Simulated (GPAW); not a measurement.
Runs of GPAW 26.7.0 on WS2 (Tungstenite). Symmetry: P6_3/mmc, No. 194, hexagonal system. The conventional cell has a = 3.180 Å, b = 3.180 Å, c = 12.500 Å, α = 90.00°, β = 90.00°, γ = 120.00°. W (site symmetry -6m2) has 6 S at 2.41 Å as nearest neighbours. S (site symmetry 3m) is surrounded by 3 W at 2.41 Å. 

```tsv
task	level	potentials or basis	cell	data set	optimizer	fmax	max steps	target pressure	gap on the mesh (eV)	pressure (GPa)	V0 of scaled cells (Å³/atom)	B0 (GPa)	largest force (eV/Å)
equation of state	LDA	JTH PAW 2.0, LDA, pw	as given	S jth, W jth	-	-	-	-	-	-	(a)	167	-
relaxation of cell and atoms	PBE+D4	GPAW PAW data sets (gpaw-data 1.2.1), pw	relaxed to 5 GPa	-	LBFGS	0.02 eV/Å	60	5 GPa	0.62	4.9	-	-	0.02
band structure	PBE	GPAW PAW data sets (gpaw-data 1.2.1), newer versions, pw	as given	S v3	-	-	-	-	1.05	2.3	-	-	(b)
relaxation of cell and atoms	RPBE	the program's PAW data sets (release 1.2.1) made for this functional, pw	relaxed	-	LBFGS	0.05 eV/Å	60	-	1.59	0.1	-	-	0.01
equation of state	optB88-vdW	GPAW PAW data sets (gpaw-data 1.2.1), pw	as given	-	-	-	-	-	-	-	18.71	151	-
```

Alike in all rows: no spin polarisation; k mesh 6 × 6 × 2; cutoff (eV) 600; smearing fermi-dirac 0.05 eV; the mesh is coarse, so values aren't converged.

Question: Estimate the missing entries.

Answer: (a) 17.60; (b) 0.14.

Caveats: some runs use coarse meshes; spin-orbit coupling is left out, which moves the levels of the heavy elements (some runs); the cell was scaled at fixed shape and fractional positions, which overstates the stiffness of a crystal with free parameters, most of all of layers and chains (some runs); the real-space grid changes only in steps as the cell moves (some runs); the program truncates these outside data sets (some runs); this functional lacks dispersion, which binds the layers, so the pressure and a relaxed spacing across them are unreliable (some runs); the volume moved by over 15 % at a fixed basis, so the end points are rough (some runs); this functional lacks dispersion, which binds the layers, so the pressure and a relaxed spacing across them are unreliable, and here the layers came unbound (some runs).

A k mesh can miss the band edges, and the runs leave out spin-orbit coupling on W.

Wall-clock times with 6 atoms in the input: PBE band structure, 5.4 min; optB88-vdW equation of state, 5.7 min; LDA equation of state, 6 min; PBE+D4 cell relaxation, 14 min; RPBE cell relaxation, 15 min. They ran on one thread of Arm Neoverse V1. This isn't a like-for-like benchmark. The hosts were shared with other jobs, which can slow a run.
